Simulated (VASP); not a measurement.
Crystal: Fe2O3 (Hematite).

```xyz
10
Lattice="2.5190 1.4543 4.5907 -2.5190 1.4543 4.5907 0.0000 -2.9087 4.5907" Properties=species:S:1:pos:R:3 pbc="T T T"
Fe    0.0000    0.0000    4.8932
Fe    0.0000    0.0000    1.9928
Fe    0.0000    0.0000    8.8788
Fe    0.0000    0.0000   11.7792
O     0.7706   -1.5740    8.0337
O    -1.7484    0.1197    8.0337
O     0.9779    1.4543    8.0337
O    -0.7706    1.5740    5.7383
O     1.7484   -0.1197    5.7383
O    -0.9779   -1.4543    5.7383
```

Base run:

* Program: VASP 6.6.1
* Functional: revPBE
* Potentials or basis: VASP PAW PBE potentials, release 64 (Fe, O)
* Cutoff: 520 eV
* k mesh: 7 × 7 × 7
* Occupations: fermi-dirac, width 0.05 eV
* Spin: collinear spin, ferromagnetic start
* Starting moments: [3.0, 3.0, 3.0, 3.0, 0.0, 0.0, 0.0, 0.0, 0.0, 0.0] μB

Its results: net moment 14.39 μB per cell.

Task: The run is repeated on the same cell with these changes: functional from revPBE to BLYP; further incar settings from ALGO = Normal; EDIFF = 1e-07; NBANDS = 49 to ALGO = Fast; EDIFF = 1e-06. What comes out?

Result: Net moment 8.60 μB per cell.

Caveats: only a ferromagnetic start was run, and an antiferromagnetic order may lie lower in energy.

Wall times with 10 atoms in the input: revPBE band structure, 18 min; BLYP band structure, 21 min. They ran on one MPI rank of Intel Xeon 6975P-C (Granite Rapids). Launch command: `mpirun -np 1 vasp_std > vasp.out`. The times give a sense of scale, and aren't a controlled comparison. The hosts were shared with other jobs, which can slow a run.
